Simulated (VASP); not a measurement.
Wanted: the native input for a VASP 6.6.1 run.

- Task: relaxation of cell and atoms
- Functional: RPBE
- Potentials or basis: VASP PAW PBE potentials, release 64 (Ti_sv, S)
- Cutoff: 600 eV
- k mesh: 9 × 9 × 8
- Occupations: gaussian, width 0.01 eV
- Spin: no spin polarisation
- Hubbard terms: Ti d U = 1 eV
- Target pressure: 2 GPa
- Further INCAR settings: ALGO = Normal; EDIFF = 1e-06; IBRION = 2; EDIFFG = 0.001; NSW = 60; ISIF = 3
- Target pressure: 2 GPa

The structure of TiS lies in POSCAR:

```
TiS
1.0
    3.2671707815      0.0000000000      0.0000000000
   -1.6335853908      2.8294528953      0.0000000000
    0.0000000000      0.0000000000      3.2170621100
Ti S
1 1
Direct
    0.6666666667      0.3333333333      0.0000000000
    0.0000000000      0.0000000000      0.5000000000
```

The cell comes from a database or a generator and needn't be the stable form of this composition.

These files were run (other wordings do the same):

INCAR

```
ALGO     = Normal         # electronic algorithm
EDIFF    = 1E-6           # SCF threshold, eV
EDIFFG   = 0.001          # ionic threshold
ENCUT    = 600            # plane-wave cutoff, eV
GGA      = RP             # functional
IBRION   = 2              # ionic algorithm
ISIF     = 3              # what is computed and relaxed
ISMEAR   = 0              # smearing method
LASPH    = T              # aspherical terms in the spheres
LCHARG   = F              # write CHGCAR
LDAU     = T              # DFT+U
LDAUJ    = 0 0          
LDAUL    = 2 -1           # shell
LDAUPRINT= 1            
LDAUTYPE = 2            
LDAUU    = 1 0            # U, eV
LMAXMIX  = 4              # l up to which the mixer works
LREAL    = F              # projectors in reciprocal space
LWAVE    = F              # write WAVECAR
NELM     = 100            # most SCF steps
NSW      = 60             # ionic steps
PREC     = Accurate       # precision mode
PSTRESS  = 20           
SIGMA    = 0.01           # smearing width, eV
```

KPOINTS

```
k-points
0
Gamma
  9 9 8
```

Potentials or basis: VASP PAW PBE potentials, release 64 (Ti_sv, S).

The run is started by

```sh
$ cat potpaw_PBE.64/Ti_sv/POTCAR potpaw_PBE.64/S/POTCAR > POTCAR
$ mpirun -np 1 vasp_std > vasp.out
```

Results of the run:

```yaml
Relaxed_volume: 15.18 Å³/atom
Relaxed_cell: a = 3.288 Å, b = 3.288 Å, c = 3.243 Å, α = 90.00°, β = 90.00°, γ = 120.00°
Space_group_after_relaxing_to_0.05_Å: P-6m2 (No. 187)
Energy_change_on_relaxing_the_enthalpy_is_what_falls: -6.9 meV/atom
Ionic_steps: 3
Pressure_after_relaxing: 2.0 GPa
Band_gap_on_the_k_mesh: none (metal or under the smearing width)
```

Caveat: the cell is relaxed towards a set pressure, so the enthalpy falls and the energy may rise; the PAW data sets were made with another functional, which shifts forces and pressure a little; U without spin polarisation on a metal has little footing.

Wall time 70 s on 1 thread of Intel(R) Xeon(R) Platinum 8259CL CPU @ 2.50GHz (Skylake/Cascade Lake), on a shared host, peak memory 0.18 GiB.
